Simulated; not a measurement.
# Property card for SrBiAu

The calculation used an electronic-structure code, DFT PBE, scalar-relativistic, plane waves, PAW.

Cutoff 420 eV; k points 9×9×6 on the computed 6-atom cell (Γ-centred); Gaussian smearing, width 0.10 eV; no spin polarisation.

The structure is relaxed at this level of theory with its symmetry kept. Whether it is the stable form of this composition wasn't checked.

```yaml
crystal:
  lattice:
    - [5.52560, 0.00000, 0.00000]
    - [-2.76280, 4.78531, 0.00000]
    - [0.00000, 0.00000, 6.63685]
  atoms:
    - { symbol: Sr, position: [0.33333, 0.66667, 0.25000] }
    - { symbol: Sr, position: [0.66667, 0.33333, 0.75000] }
    - { symbol: Bi, position: [0.33333, 0.66667, 0.75000] }
    - { symbol: Bi, position: [0.66667, 0.33333, 0.25000] }
    - { symbol: Au, position: [0.00000, 0.00000, 0.00000] }
    - { symbol: Au, position: [0.00000, 0.00000, 0.50000] }
```

```json
{
 "Space group": "P6_3/mmc (No. 194)",
 "Volume per atom": "197.4 bohr³",
 "Formation energy from the elements' standard states (uncorrected)": "-0.335 eV/atom",
 "Kohn–Sham band gap": "none (metal)",
 "Density of states at the Fermi level": "1.68 states/eV per cell",
 "Löwdin character within 0.5 eV of the Fermi level": "Bi 6p 61 %, Au 6s 17 %, Au 5d 8 %, unprojected 11 %",
 "Bader charges (e)": "Sr (2 in the cell) 1.29, Bi (2 in the cell) -0.67, Au (2 in the cell) -0.62"
}
```

Spin-orbit coupling is left out, which matters for the bands of heavy elements.

Cost: 1 run of about 2.7 core-minutes, on Arm Neoverse V1 (shared hosts).